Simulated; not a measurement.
Space group I4/mmm (No. 139). a = 4.101 Å, b = 4.101 Å, c = 6.806 Å, α = 90.00°, β = 90.00°, γ = 90.00°
```json
{"atom": "Sr", "site": "2a", "symmetry": "4/mmm", "x": "0.0000", "y": "0.0000", "z": "0.0000"}
{"atom": "C", "site": "4e", "symmetry": "4mm", "x": "0.0000", "y": "0.0000", "z": "0.4080"}
```

Equation of state of this SrC2 structure (not necessarily the ground state), with shape and atoms relaxed at each volume where symmetry leaves them free. The calculation used DFT r2SCAN, scalar-relativistic, plane waves, PAW.

Cutoff 500 eV; k points 10×10×10 on the computed 3-atom cell (Γ-centred); Gaussian smearing, width 0.02 eV; no spin polarisation.

| V (Å³/atom) | E − E(largest V) (meV/atom) | P (GPa) | gap on mesh (eV) |
| --- | --- | --- | --- |
| 16.786 | 29.45 | 8.62 | 1.53 |
| 17.359 | 3.64 | 5.91 | 1.66 |
| 17.931 | -13.24 | 3.61 | 1.79 |
| 18.503 | -22.55 | 1.66 | 1.90 |
| 19.075 | -25.43 | 0.00 | 2.00 |
| 19.648 | -22.85 | -1.41 | 2.10 |
| 20.220 | -15.63 | -2.60 | 2.19 |
| 20.983 | 0.00 | -3.91 | 2.30 |

Question: Fit a third-order Birch–Murnaghan equation to E(V).

Answer: V0 = 19.08 Å³/atom, B0 = 51 GPa, B0' = 4.4.

Wall times with 3 atoms in the input, where recorded: r2SCAN cell relaxation, 42 s; r2SCAN fixed-volume relaxation (7 runs), 38 to 61 s each. They ran on one thread of Intel Xeon Platinum 8488C (Sapphire Rapids). Each time covers all that its run computed. The hosts were shared with other jobs. The program was a development build.
